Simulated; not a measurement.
# Cu3Pd (P4/mmm) in the unnamed code: notebook

One crystal, Cu3Pd, is run at these levels: PBEsol; tasks: relaxation of cell and atoms.

Program: the unnamed code. These are calculated values, not measurements. Logs are shortened: lines on timing, memory, paths and dates and some standing lists are left out, and cuts for length are marked.

## Step 1: The crystal as given

It takes space group P4/mmm (No. 123, tetragonal). The conventional cell has a = 3.697 Å, b = 3.697 Å, c = 3.659 Å, α = 90.00°, β = 90.00°, γ = 90.00°. Around Pd (site symmetry 4/mmm) lie 12 Cu at 2.60 to 2.61 Å. Around Cu (site symmetry 4/mmm) lie 8 Cu at 2.60 Å and 4 Pd at 2.61 Å. Cu (site symmetry mmm) is surrounded by 4 Pd at 2.60 Å and 8 Cu at 2.60 to 2.61 Å.

## Step 2: Relaxation of cell and atoms, PBEsol

Input file input.yaml:

```yaml
crystal:
  lattice:
    - [3.697, 0.0, 0.0]
    - [0.0, 3.697, 0.0]
    - [0.0, 0.0, 3.659]
  atoms:
    - { symbol: Pd, position: [0.0, 0.0, 0.0] }
    - { symbol: Cu, position: [0.5, 0.5, 0.0] }
    - { symbol: Cu, position: [0.5, 0.0, 0.5] }
    - { symbol: Cu, position: [0.0, 0.5, 0.5] }
hamiltonian:
  xc: pbesol
  pseudopotentials: { kind: paw }
kpoints:
  mp_grid: { grid: [7, 7, 7] }
scf:
  occupations: { method: fermi_dirac, width: 0.05 }
output:
  forces: true
  stress: true
  eigenvalues: true
  write_density: true
  write_potential: true
  elf: true
  volumetric_format: npy
relax:
  f_tol: 0.01
  max_steps: 40
  cell: { stress_tol: 0.05 }
```

Potentials or basis: unnamed-code PAW.

Command:

```bash
> dft run input.yaml --threads 2 --pin off --max-ram 5632MiB --backend cpu --events-out ev --progress --plain --runs-dir out
```

The log of the run:

```text
Warning: RAYON_NUM_THREADS=2 ignored (pool sized by the plan → 2); use --threads N
Engine: dft, aarch64-unknown-linux-gnu
Pseudopotentials: kind: paw
Pseudopotential: Pd, paw, valence charge 18, recommended cutoff 420 eV (normal), Pd.paw
Pseudopotential: Cu, paw, valence charge 19, recommended cutoff 420 eV (normal), Cu.paw
Functional definition: PBEsol
  exchange = pbesol_x
  correlation = pbesol_c
Crystal: 4 atoms, lattice volume = 50.011 Å³
Basis set: ecut = 420 eV, 981 PW (Γ), exchange–correlation on 50×50×50 points (8 copies of the dense FFT grid, shifted against one another)
Bands: 45, of which v1, the nominal top of the filled ones, is band 38 counted from 1 (37 counted from 0)
Symmetry: 16 space group operations
Space group: P4/mmm (ITA 123), of the structure as read, at distance tolerance 3.7e-5 Å
k-points: 40 of 343
Non-local potential: Pd, projectors of the file, l = 0: 2, l = 1: 2, l = 2: 2, l = 3: 1
Non-local potential: Cu, projectors of the file, l = 0: 3, l = 1: 2, l = 2: 3, l = 3: 1
PAW form: soft (Blöchl's): semilocal exchange-correlation on the pseudo side does not see the compensation charge
PAW frozen core: Pd, regenerated for the run's functional, and the local potential with it (the file was generated under x = pbe(κ = 0.804, μ = 0.2195149727645171), c = pbe(β = 0.06672455060314922))
PAW frozen core: Cu, regenerated for the run's functional, and the local potential with it (the file was generated under x = pbe(κ = 0.804, μ = 0.2195149727645171), c = pbe(β = 0.06672455060314922))
PAW one-centre angular grid: Pd, 590 points (default); XC on 64 Gauss nodes
PAW one-centre angular grid: Cu, 590 points (default); XC on 64 Gauss nodes
Initial density: superposition of atomic densities (neutral atoms: chi_scale 0, normalization atom), corrected by the library's trained network
Initial wavefunctions: pseudopotential atomic-orbital guess
Functional: x = pbesol(κ = 0.804, μ = 0.12345679012345678), c = pbesol(β = 0.046)
SCF iter   1: F=—  HF=-26673.352712 eV  |F-HF|=—  |Δ(HF+E_count)|=         —  Δρ=1.87e-2  dr2=9.50e-2  ethr=1.77e-3  ⟨swp⟩=6.1  Hψ=6648  notcnv=0  defer=2
preconditioner: auto → Kerker (q_TF=auto, 2.919 Å⁻¹)  [metal: Δε(μ)=0.118 eV  Ē_g=9.716 eV  σ=0.050 eV  W_gap=0.49  n_scr=18 (ndim 8)  ℏωp=34.4 eV  f_vac=0.000  D(μ)=1.25/eV (n_scr^D=6)]
SCF iter   2: F=—  HF=-26673.333070 eV  |F-HF|=—  |Δ(HF+E_count)|=   1.96e-2  Δρ=2.72e-3  dr2=2.52e-3  ethr=1.27e-4  ⟨swp⟩=2.0  Hψ=3117  notcnv=0  defer=78
SCF iter   3: F=—  HF=-26673.331955 eV  |F-HF|=—  |Δ(HF+E_count)|=   1.11e-3  Δρ=2.19e-3  dr2=1.71e-3  ethr=3.37e-6  ⟨swp⟩=2.5  Hψ=2973  notcnv=0  defer=78
SCF iter   4: F=—  HF=-26673.331416 eV  |F-HF|=—  |Δ(HF+E_count)|=   5.39e-4  Δρ=2.68e-4  dr2=4.12e-5  ethr=2.28e-6  ⟨swp⟩=2.5  Hψ=2394  notcnv=0  defer=78
SCF iter   5: F=—  HF=-26673.331456 eV  |F-HF|=—  |Δ(HF+E_count)|=   3.94e-5  Δρ=1.08e-4  dr2=6.86e-6  ethr=5.49e-8  ⟨swp⟩=2.0  Hψ=2560  notcnv=0  defer=78
SCF iter   6: F=—  HF=-26673.331456 eV  |F-HF|=—  |Δ(HF+E_count)|=   5.69e-7  Δρ=3.67e-5  dr2=6.48e-7  ethr=9.15e-9  ⟨swp⟩=2.4  Hψ=2709  notcnv=0  defer=78
SCF iter   7: F=—  HF=-26673.331456 eV  |F-HF|=—  |Δ(HF+E_count)|=   7.17e-9  Δρ=2.62e-5  dr2=2.86e-7  ethr=1.33e-10  ⟨swp⟩=11.6  Hψ=13611  notcnv=0
SCF iter   8: F=-26673.331456 eV  HF=-26673.331456 eV  |F-HF|=4.65e-8  |Δ(HF+E_count)|=   6.02e-8  Δρ=8.75e-6  dr2=4.36e-8  ethr=1.33e-10  ⟨swp⟩=6.0  Hψ=11048  notcnv=0
SCF 1 converged in 8 iterations: F = -26673.331456 eV  dr2 = 4.36e-8
relax step   1: F+E_penalty+E_count = -26673.33145605 eV  Δ(F+E_penalty+E_count) = +0.000e0 eV  max|allowed force component| = 2.414e-28 eV/Å  Δτ_max = 0.0000 Å  P = -3.916 GPa  Ω = 50.011 Å³  (8 SCF iters, dr2 threshold 1.00e-7 eV, accepted)
Crystal: 4 atoms, lattice volume = 49.130 Å³
Basis set: ecut = 420 eV, 949 PW (Γ), exchange–correlation on 50×50×50 points (8 copies of the dense FFT grid, shifted against one another)
Initial density: handed on by an earlier stage of this run
Initial wavefunctions: those handed on with the density
iter 1 solved again at ethr=1.30e-5 eV; its pass at ethr=3.10e-3 eV (dr2=9.78e-3 eV) is discarded
SCF iter   1: F=—  HF=-26673.348044 eV  |F-HF|=—  |Δ(HF+E_count)|=         —  Δρ=4.94e-3  dr2=9.37e-3  ethr=1.30e-5  ⟨swp⟩=2.1  Hψ=8596  notcnv=0
[... 46 lines left out ...]
relax step   5: F+E_penalty+E_count = -26673.34731603 eV  Δ(F+E_penalty+E_count) = -7.540e-5 eV  max|allowed force component| = 1.278e-28 eV/Å  Δτ_max = 0.0000 Å  P = +0.000 GPa  Ω = 48.843 Å³  energy of the carried Pulay correction = +6.815e-4 eV  (6 SCF iters, dr2 threshold 1.07e-7 eV, accepted)
Initial wavefunctions: pseudopotential atomic-orbital guess (no wavefunctions were taken with the density)
iter 1 solved again at ethr=1.47e-8 eV; its pass at ethr=3.10e-3 eV (dr2=1.10e-5 eV) is discarded
SCF iter   1: F=—  HF=-26673.346531 eV  |F-HF|=—  |Δ(HF+E_count)|=         —  Δρ=6.17e-5  dr2=2.61e-7  ethr=1.47e-8  ⟨swp⟩=3.6  Hψ=11485  notcnv=0
preconditioner: auto → Resta (q_TF=auto, 2.930 Å⁻¹)  ε∞=13.2  [insulator: Δε(μ)=0.163 eV  Ē_g=9.985 eV  σ=0.050 eV  W_gap=0.65  n_scr=18 (ndim 8)  ℏωp=34.8 eV  f_vac=0.000  D(μ)=1.37/eV (n_scr^D=6)  ε∞_Penn≈13.2]
SCF iter   2: F=—  HF=-26673.346543 eV  |F-HF|=—  |Δ(HF+E_count)|=   1.19e-5  Δρ=4.19e-5  dr2=3.92e-7  ethr=3.48e-10  ⟨swp⟩=2.0  Hψ=3252  notcnv=0
SCF iter   3: F=—  HF=-26673.346543 eV  |F-HF|=—  |Δ(HF+E_count)|=   4.42e-9  Δρ=1.38e-5  dr2=3.64e-8  ethr=3.48e-10  ⟨swp⟩=1.0  Hψ=1800  notcnv=0
SCF iter   4: F=—  HF=-26673.346543 eV  |F-HF|=—  |Δ(HF+E_count)|=   1.28e-8  Δρ=1.30e-6  dr2=7.34e-10  ethr=4.85e-11  ⟨swp⟩=2.0  Hψ=2658  notcnv=0
SCF iter   5: F=—  HF=-26673.346543 eV  |F-HF|=—  |Δ(HF+E_count)|=   1.28e-9  Δρ=7.51e-7  dr2=1.09e-10  ethr=1.00e-12  ⟨swp⟩=2.0  Hψ=3274  notcnv=0
SCF iter   6: F=-26673.346543 eV  HF=-26673.346543 eV  |F-HF|=7.28e-12  |Δ(HF+E_count)|=  1.09e-11  Δρ=1.88e-7  dr2=4.05e-12  ethr=1.00e-12  ⟨swp⟩=5.2  Hψ=8028  notcnv=0
SCF 6 converged in 6 iterations: F = -26673.346543 eV  dr2 = 4.05e-12
relax step   6: F+E_penalty+E_count = -26673.34654314 eV  Δ(F+E_penalty+E_count) = +7.729e-4 eV  max|allowed force component| = 2.666e-28 eV/Å  Δτ_max = 0.0000 Å  P = +0.019 GPa  Ω = 48.843 Å³  stress off target by 2.50e-2 GPa  SCF on the basis re-selected at this cell (its energy is not comparable with the rows above)  (6 SCF iters)
basis re-selected at this cell: Δ(F+E_penalty+E_count) = +7.729e-4 eV, ΔP = +0.019 GPa vs the last step (what re-selecting the basis moved, of the pressure what is left beyond the Pulay correction that the steps carried, after the strain that the cell walked since its last selection, with what the two solves' SCF thresholds leave and, on support functions, any second-order correction that the steps lacked; it is no measure of the basis error at this ecutwfc). This SCF's stress stands 2.50e-2 GPa from its target on what of the cell is left free (relax.cell.stress_tol is 5.00e-2 GPa) and its largest allowed force component is 2.67e-28 eV/Å (relax.f_tol is 1.00e-2 eV/Å): within both
SCF converged after 6 iterations
Free energy (F): -26673.346543 eV
Harris-Foulkes:  -26673.346543 eV  (|F-HF|=7.28e-12)
Internal energy: -26673.335106 eV  (E = F + TS)
E sigma→0 (E₀):  -26673.340825 eV
Entropy (-TS):   -0.011437 eV (-2.859 meV/atom)
Fermi energy:    17.984708 eV
--- Per-component energies (eV) ---
  E_band       = -1160.820310
  E_kinetic    = 1416.748999
  E_local      = -13833.107279  (includes V_loc(G=0)·N_el)
  E_nonlocal   = 1396.701942
  E_hartree    = 6049.989503
  E_xc         = -435.703692
  E_vxc        = -558.604864  (∫ρ·V_xc dr)
  E_paw        = -8566.379733  (= ΣΔE_a)
  E_vpaw       = -1682.538815  (= ΣTr[D̂ρ^β])
  E_aug_tail   = 0.000889  (compensation charges beyond the density's cutoff)
  E_ewald      = -12702.506867
  E_core_change = 0.921131  (= ΣΔE_core)
  E_smearing   = -0.011437  (= −TS)
  E_closure    = 0.000000  (closes the sum)
  Σ components = -26673.346543   (vs F -26673.346543, Δ=0.00e0)
--- Forces (eV/Å), atoms counted from 1 ---
  atom   1  Pd     0.00000000     0.00000000     0.00000000
  atom   2  Cu    -0.00000000    -0.00000000     0.00000000
  atom   3  Cu     0.00000000    -0.00000000     0.00000000
  atom   4  Cu    -0.00000000    -0.00000000     0.00000000
  max |Σ_I F_I| component: 4.86e-28 eV/Å
--- Stress (GPa, compression-positive) ---
        0.016757       0.000000       0.000000
        0.000000       0.016757       0.000000
        0.000000       0.000000       0.024976
  P = ⅓ Tr σ = 0.0195 GPa (0.195 kbar)
--- Band table (eV; the first three rows and the last of 40) ---
  k-point 0: bands = ["-93.9374", "-93.9255", "-93.9254", "-66.1994", "-51.5036", "-51.5035", "-51.5035", "-51.4398", "-51.4398", "-51.4398", "-51.4297", "-51.4297", "-51.4297", "-31.9588", "-31.9588", "-31.9588", "9.0731", "12.6391", "12.6391", "13.4125", "13.4126", "13.4126", "13.5293", "15.2173", "15.2173", "15.2181", "16.1557", "16.1564", "16.6605", "16.7855", "16.7858", "16.7858", "17.1528", "17.1530", "17.5956", "17.5963", "17.5963", "19.9784", "19.9784", "19.9814", "26.4106", "26.5078", "26.5102", "30.1571", "30.1571"]
  k-point 1: bands = ["-93.9369", "-93.9260", "-93.9254", "-66.1994", "-51.5021", "-51.5021", "-51.5010", "-51.4403", "-51.4403", "-51.4399", "-51.4325", "-51.4307", "-51.4307", "-31.9606", "-31.9588", "-31.9588", "9.3260", "12.7374", "12.7597", "13.4869", "13.5006", "13.5006", "13.6043", "15.1323", "15.2842", "15.2842", "16.0835", "16.1806", "16.4964", "16.4964", "16.5902", "16.7857", "17.0107", "17.0760", "17.2007", "17.2007", "17.5905", "18.8698", "20.7442", "20.7442", "26.4532", "26.4732", "28.0403", "29.6862", "29.8283"]
  k-point 2: bands = ["-93.9354", "-93.9275", "-93.9254", "-66.1993", "-51.4984", "-51.4984", "-51.4939", "-51.4420", "-51.4420", "-51.4401", "-51.4398", "-51.4326", "-51.4326", "-31.9645", "-31.9589", "-31.9589", "10.0577", "12.8291", "13.0673", "13.6918", "13.7625", "13.7625", "13.8345", "14.9013", "15.4802", "15.4802", "15.7521", "15.7521", "15.8905", "16.2328", "16.3807", "16.5180", "16.6979", "16.6979", "16.7860", "16.9178", "17.2135", "17.5796", "22.2909", "22.2909", "26.3083", "26.5675", "28.2186", "28.2186", "28.9049"]
  k-point 39: bands = ["-93.9298", "-93.9293", "-93.9292", "-66.1987", "-51.5364", "-51.4710", "-51.4709", "-51.4708", "-51.4590", "-51.4589", "-51.4188", "-51.4187", "-51.4185", "-31.9651", "-31.9649", "-31.9649", "12.4926", "12.6099", "12.6099", "13.5996", "14.9647", "14.9656", "15.0985", "15.2210", "15.2215", "15.2519", "15.2522", "15.3196", "16.1185", "16.2425", "16.2426", "16.6624", "16.8770", "16.9129", "16.9132", "17.1028", "17.1029", "18.1503", "18.3969", "18.3970", "23.1993", "23.1998", "23.5002", "24.5072", "36.7267"]
--- Relaxed structure (5 steps of the walk, 5 accepted, 1 SCFs on fresh bases) ---
  F+E_penalty+E_count = -26673.34654314 eV   max|allowed force component| = 2.666e-28 eV/Å   (the final SCF, on the basis selected at the relaxed cell)
  cell:  # Å, volume = 48.8433 Å³
    - [3.655577204435063, -2.657289455344111e-34, 0.0]
    - [-2.657289455344111e-34, 3.655577204435063, 0.0]
    - [0.0, 0.0, 3.655049748002006]
  atoms:
    - { symbol: Pd, position: [2.0864468298879773e-34, 2.604084050104013e-35, 0.0] }
    - { symbol: Cu, position: [0.5000000000000001, 0.5000000000000001, 0.0] }
    - { symbol: Cu, position: [0.5000000000000001, 2.6040840501040134e-35, 0.5] }
    - { symbol: Cu, position: [-1.0443044754776092e-34, 0.5000000000000001, 0.5] }
```

It took 21 s on 2 threads of Arm Neoverse V1, shared host; peak memory 0.34 GiB.

What came out:

| Property | Result |
| --- | --- |
| Free energy | -26673.3465 eV |
| Relaxed volume | 12.21 Å³/atom |
| Relaxed cell | a = 3.656 Å, b = 3.656 Å, c = 3.655 Å, α = 90.00°, β = 90.00°, γ = 90.00° |
| Space group after relaxing (to 0.05 Å) | Pm-3m (No. 221) |
| Energy gained by relaxing | 3.8 meV/atom |
| Ionic steps | 6 |
| Pressure after relaxing | 0.0 GPa |
| Band gap on the k mesh | none (metal or under the smearing width) |

Step by step:
```csv
step,energy change (eV),largest force (eV/Å),volume (Å³)
1,0.0000,0.0000,50.01
2,-0.0144,0.0000,49.13
3,-0.0157,0.0000,48.82
4,-0.0158,0.0000,48.83
5,-0.0159,0.0000,48.84
6,-0.0151,0.0000,48.84
```

Final structure:
```
Pd Cu
1.0
     3.65558    0.00000    0.00000
     0.00000    3.65558    0.00000
     0.00000    0.00000    3.65505
Pd Cu
1 3
Cartesian
  0.0000 0.0000 0.0000
  1.8278 1.8278 0.0000
  1.8278 0.0000 1.8275
  0.0000 1.8278 1.8275
```

Caveat: the plane-wave basis is chosen anew once the cell has moved, so the energies of steps on either side of that aren't comparable; the PAW data sets come from PBE, with cores solved anew for the run's functional, which leaves a small shift of forces and pressure.

## Step 3: Relaxation of cell and atoms, PBEsol

input.yaml, as its differences from that of step 2:

```diff
@@ -12,3 +12,3 @@
   xc: pbesol
-  pseudopotentials: { kind: paw }
+  pseudopotentials: { kind: paw, source: jth, xc_functional: pbe }
 kpoints:
@@ -21,6 +21,2 @@
   eigenvalues: true
-  write_density: true
-  write_potential: true
-  elf: true
-  volumetric_format: npy
 relax:
```

Potentials or basis: JTH PAW.

Command:

```bash
> dft run input.yaml --threads 2 --pin off --max-ram 5632MiB --backend cpu --events-out ev --progress --plain --runs-dir out
```

The log of the run:

```text
Warning: the checks of this Pd dataset prove no rule for summing its radial tables, as where they were carried onto another mesh than they were made on, and Gregory's rule is taken, under which a leading mesh point left out moves its sums only by what lay on the interval it spanned. That does not make them correct, and they differ from Quantum ESPRESSO's on this file; a re-export a fraction of a mesh step off can move them. hamiltonian.pseudopotentials.radial_quadrature: simpson_from_first_knot sums it by `pw.x`'s rule; on a PAW file no value gives `pw.x`'s numbers. What more to know: hamiltonian.pseudopotentials.radial_quadrature, in the input reference
Warning: the checks of this Cu dataset prove no rule for summing its radial tables, as where they were carried onto another mesh than they were made on, and Gregory's rule is taken, under which a leading mesh point left out moves its sums only by what lay on the interval it spanned. That does not make them correct, and they differ from Quantum ESPRESSO's on this file; a re-export a fraction of a mesh step off can move them. hamiltonian.pseudopotentials.radial_quadrature: simpson_from_first_knot sums it by `pw.x`'s rule; on a PAW file no value gives `pw.x`'s numbers. What more to know: hamiltonian.pseudopotentials.radial_quadrature, in the input reference
Warning: RAYON_NUM_THREADS=2 ignored (pool sized by the plan → 2); use --threads N
[... 2 set-up lines as earlier in the session ...]
Pseudopotential: Pd, paw, valence charge 18, recommended cutoff 1110 eV (normal), Pd.paw
Pseudopotential: Cu, paw, valence charge 19, recommended cutoff 1350 eV (normal), Cu.paw
[... 2 set-up lines as earlier in the session ...]
[... 144 lines left out ...]
--- Relaxed structure (5 steps of the walk, 5 accepted, 1 SCFs on fresh bases) ---
  F+E_penalty+E_count = -26665.14330690 eV   max|allowed force component| = 1.972e-29 eV/Å   (the final SCF, on the basis selected at the relaxed cell)
  cell:  # Å, volume = 48.8102 Å³
    - [3.654972989290817, 2.053360033674995e-34, 0.0]
    - [2.053360033674995e-34, 3.654972989290817, 0.0]
    - [0.0, 0.0, 3.653779671613355]
  atoms:
    - { symbol: Pd, position: [4.163100523177272e-34, 8.90285145334705e-38, 0.0] }
    - { symbol: Cu, position: [0.49999999999999994, 0.49999999999999994, 0.0] }
    - { symbol: Cu, position: [0.49999999999999994, 8.902851453347548e-38, 0.49999999999999994] }
    - { symbol: Cu, position: [-4.163863624730416e-34, 0.49999999999999994, 0.49999999999999994] }
```

It took 82 s on 2 threads of Arm Neoverse V1, shared host; peak memory 0.66 GiB.

What came out:

```
Free energy                            : -26665.1433 eV
Relaxed volume                         : 12.20 Å³/atom
Relaxed cell                           : a = 3.655 Å, b = 3.655 Å, c = 3.654 Å, α = 90.00°, β = 90.00°, γ = 90.00°
Space group after relaxing (to 0.05 Å) : Pm-3m (No. 221)
Energy gained by relaxing              : 4.0 meV/atom
Ionic steps                            : 6
Pressure after relaxing                : 0.0 GPa
Band gap on the k mesh                 : none (metal or under the smearing width)
```

Step by step:
| step | energy change (eV) | largest force (eV/Å) | volume (Å³) |
| --- | --- | --- | --- |
| 1 | 0.0000 | 0.0000 | 50.01 |
| 2 | -0.0151 | 0.0000 | 49.10 |
| 3 | -0.0163 | 0.0000 | 48.79 |
| 4 | -0.0164 | 0.0000 | 48.79 |
| 5 | -0.0165 | 0.0000 | 48.81 |
| 6 | -0.0161 | 0.0000 | 48.81 |

Final structure:
```
CELL_PARAMETERS angstrom
3.65497 0.00000 0.00000
0.00000 3.65497 0.00000
0.00000 0.00000 3.65378
ATOMIC_POSITIONS crystal
Pd 0.00000 0.00000 0.00000
Cu 0.50000 0.50000 0.00000
Cu 0.50000 0.00000 0.50000
Cu 0.00000 0.50000 0.50000
```

Levels at points of the mesh, in eV from the Fermi level:
| k point | band 35 | band 36 | band 37 | band 38 | band 39 | band 40 |
| --- | --- | --- | --- | --- | --- | --- |
| (0.00, 0.00, 0.00) | -0.39 | -0.39 | -0.39 | 1.98 | 1.98 | 1.99 |

Caveat: the plane-wave basis is chosen anew once the cell has moved, so the energies of steps on either side of that aren't comparable.
